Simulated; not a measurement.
# LaSi (Cmcm): a single-point run

The task is a single-point run on LaSi (Cmcm). The structure is shown as the input types it.

Program: an electronic-structure code. Level of theory: DFT PBE, scalar-relativistic, plane waves, PAW. These are calculated values, not measurements.

1 further run of the same task is left out (it didn't finish).

### 1 The starting structure

Symmetry: Cmcm, No. 63, orthorhombic system. The conventional cell has a = 4.587 Å, b = 13.464 Å, c = 6.639 Å, α = 90.00°, β = 90.00°, γ = 90.00°. La (site symmetry m2m) is surrounded by 6 Si at 3.17 to 3.23 Å. La (site symmetry m2m) is surrounded by 8 Si at 3.14 to 3.24 Å and 5 La at 3.60 to 3.79 Å. Si (site symmetry m) has 2 Si at 2.48 to 2.60 Å and 7 La at 3.14 to 3.24 Å as nearest neighbours.

As a file:

```
La Si
1.0
     2.29330   -6.73219    0.00000
     2.29330    6.73219    0.00000
     0.00000    0.00000    6.63899
La Si
4 4
Direct
  0.27522 0.72478 0.25000
  0.72478 0.27522 0.75000
  0.55138 0.44862 0.25000
  0.44862 0.55138 0.75000
  0.09128 0.90872 0.93708
  0.90872 0.09128 0.06292
  0.90872 0.09128 0.43708
  0.09128 0.90872 0.56292
```

### 2 The calculation

The input, input.yaml:

```yaml
crystal:
  lattice:
    - [2.2932988327, -6.7321905657, 0.0]
    - [2.2932988327, 6.7321905657, 0.0]
    - [0.0, 0.0, 6.6389898985]
  atoms:
    - { symbol: La, position: [0.2752207989, 0.7247792011, 0.25] }
    - { symbol: La, position: [0.7247792011, 0.2752207989, 0.75] }
    - { symbol: La, position: [0.5513837945, 0.4486162055, 0.25] }
    - { symbol: La, position: [0.4486162055, 0.5513837945, 0.75] }
    - { symbol: Si, position: [0.0912828287, 0.9087171713, 0.9370757358] }
    - { symbol: Si, position: [0.9087171713, 0.0912828287, 0.0629242642] }
    - { symbol: Si, position: [0.9087171713, 0.0912828287, 0.4370757358] }
    - { symbol: Si, position: [0.0912828287, 0.9087171713, 0.5629242642] }
basis:
  ecutwfc: "400 K"
  ecutrho_ratio: 4
kpoints:
  mp_grid: { grid: [8, 8, 4] }
hamiltonian:
  xc: pbe
scf:
  occupations: { method: gaussian, width: 0.05 }
  max_iter: 75
output:
  forces: true
  stress: true
```

Started as:

```console
> dft run input.yaml --threads 4 --pin off --max-ram 8192MiB --backend cpu --events-out ev --progress --plain --runs-dir out
```

**Question.** How will this run end, and is anything wrong with its input?

The program refused the input before any cycle. Its message: «inconsistent input (basis.ecutwfc, kpoints): the smallest per-k basis holds n_pw = 0 plane waves (k-point 1, counted from 0 among those solved) but the deck needs at least 31 band(s) per channel ...»

In the input, basis.ecutwfc is 400 K. A slip in the unit of the value. At this value the smallest basis holds 0 plane waves, fewer than the 31 bands to be solved.

Remedy: set basis.ecutwfc to 420.
